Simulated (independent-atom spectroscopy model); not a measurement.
**ScPIr: electron backscattering and penetration**

Material: ScPIr, density 9.784 g/cm³ (from a DFT-relaxed cell). Monte Carlo simulation with 6000 electron tracks, free-atom Dirac elastic cross sections and the Joy-Luo stopping power; no straggling, secondaries or channelling.

Beam tilt 70° from the normal.

```
beam (keV)  backscatter coefficient  mean exit energy / beam energy  depth holding 99 % of tracks (nm)  median deposition depth (nm)  radius holding 90 % of exits (nm)
         7                     0.62                            0.81                                170                            39                                 97
        15                     0.66                            0.83                                540                           130                                310
        25                     0.66                            0.85                               1300                           310                                670
```

Run: 1.6 s of CPU time on 1 thread of Intel(R) Xeon(R) Processor @ 2.60GHz (shared host), peak memory 0.87 GiB.
